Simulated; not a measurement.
A relaxation computed with an electronic-structure code, from input to last step.

```yaml
crystal:
  lattice:
    - [4.6904075621, 0.0, 0.0]
    - [0.0, 5.7918738311, 0.0]
    - [0.0, 0.0, 5.0330904759]
  atoms:
    - { symbol: Ag, position: [0.0, 0.7491036, 0.3362916378] }
    - { symbol: Ag, position: [0.0, 0.2508964, 0.3362916378] }
    - { symbol: Ag, position: [0.5, 0.2491036, 0.6637083622] }
    - { symbol: Ag, position: [0.5, 0.7508964, 0.6637083622] }
    - { symbol: Ag, position: [0.5, 0.0, 0.1715081759] }
    - { symbol: Ag, position: [0.0, 0.5, 0.8284918241] }
    - { symbol: Sn, position: [0.0, 0.0, 0.8323054449] }
    - { symbol: Sn, position: [0.5, 0.5, 0.1676945551] }
basis:
  ecutwfc: 420
kpoints:
  mp_grid: { grid: [8, 6, 8] }
hamiltonian:
  xc: pbe
scf:
  occupations: { method: gaussian, width: 0.1 }
output:
  forces: true
  stress: true
  eigenvalues: true
relax:
  adjacent_minimum: "off"
  f_tol: 0.01
  max_steps: 30
  cell: { stress_tol: 0.1, fix: [volume] }
```

```bash
dft run input.yaml --threads 2 --pin off --max-ram 5120MiB --backend cpu --events-out ev --progress --plain --runs-dir out
```

Theory: DFT PBE, scalar-relativistic, plane waves, PAW.

The volume is held at 0.88 times that of the relaxed cell.

Of 4 frames 3 are shown, positions in Å and forces in eV/Å; the SCF threshold varies from step to step. Steps run on the plane waves of an earlier cell, with a Pulay correction in the pressure. The basis is chosen afresh for the last frame, the zero of the energies, and at times for earlier ones too; energy and pressure step there, also at an unchanged geometry.

```xyz
8
Lattice="4.6904 0.0000 0.0000 0.0000 5.7919 0.0000 0.0000 0.0000 5.0331" Properties=species:S:1:pos:R:3:forces:R:3 pbc="T T T" step=1 free_energy_over_end_meV_per_atom=0.01 pressure_GPa=14.38
Ag    0.0000    4.3387    1.6926    0.0000    0.0022   -0.0126
Ag    0.0000    1.4532    1.6926    0.0000   -0.0022   -0.0126
Ag    2.3452    1.4428    3.3405    0.0000    0.0022    0.0126
Ag    2.3452    4.3491    3.3405    0.0000   -0.0022    0.0126
Ag    2.3452    0.0000    0.8632    0.0000    0.0000   -0.0229
Ag    0.0000    2.8959    4.1699    0.0000    0.0000    0.0229
Sn    0.0000    0.0000    4.1891    0.0000    0.0000    0.0046
Sn    2.3452    2.8959    0.8440    0.0000    0.0000   -0.0046
8
Lattice="4.6913 0.0000 0.0000 0.0000 5.7931 0.0000 0.0000 0.0000 5.0311" Properties=species:S:1:pos:R:3:forces:R:3 pbc="T T T" step=2 free_energy_over_end_meV_per_atom=0.01 pressure_GPa=14.37
Ag    0.0000    4.3401    1.6898    0.0000   -0.0003    0.0153
Ag    0.0000    1.4530    1.6898    0.0000    0.0003    0.0153
Ag    2.3457    1.4436    3.3413    0.0000   -0.0003   -0.0153
Ag    2.3457    4.3495    3.3413    0.0000    0.0003   -0.0153
Ag    2.3457    0.0000    0.8575    0.0000    0.0000    0.0191
Ag    0.0000    2.8965    4.1736    0.0000    0.0000   -0.0191
Sn    0.0000    0.0000    4.1870    0.0000    0.0000   -0.0172
Sn    2.3457    2.8965    0.8441    0.0000    0.0000    0.0172
8
Lattice="4.6910 0.0000 0.0000 0.0000 5.7930 0.0000 0.0000 0.0000 5.0315" Properties=species:S:1:pos:R:3:forces:R:3 pbc="T T T" step=4 free_energy_over_end_meV_per_atom=0.00 pressure_GPa=14.38
Ag    0.0000    4.3400    1.6909    0.0000    0.0002    0.0006
Ag    0.0000    1.4531    1.6909    0.0000   -0.0002    0.0006
Ag    2.3455    1.4435    3.3406    0.0000    0.0002   -0.0006
Ag    2.3455    4.3496    3.3406    0.0000   -0.0002   -0.0006
Ag    2.3455    0.0000    0.8596    0.0000    0.0000    0.0001
Ag    0.0000    2.8965    4.1718    0.0000    0.0000   -0.0001
Sn    0.0000    0.0000    4.1865    0.0000    0.0000   -0.0017
Sn    2.3455    2.8965    0.8449    0.0000    0.0000    0.0017
```

It took 39 s on 2 threads of AMD EPYC 9R45 96-Core Processor (Zen 5), with other jobs on the host, peak memory 1.1 GiB.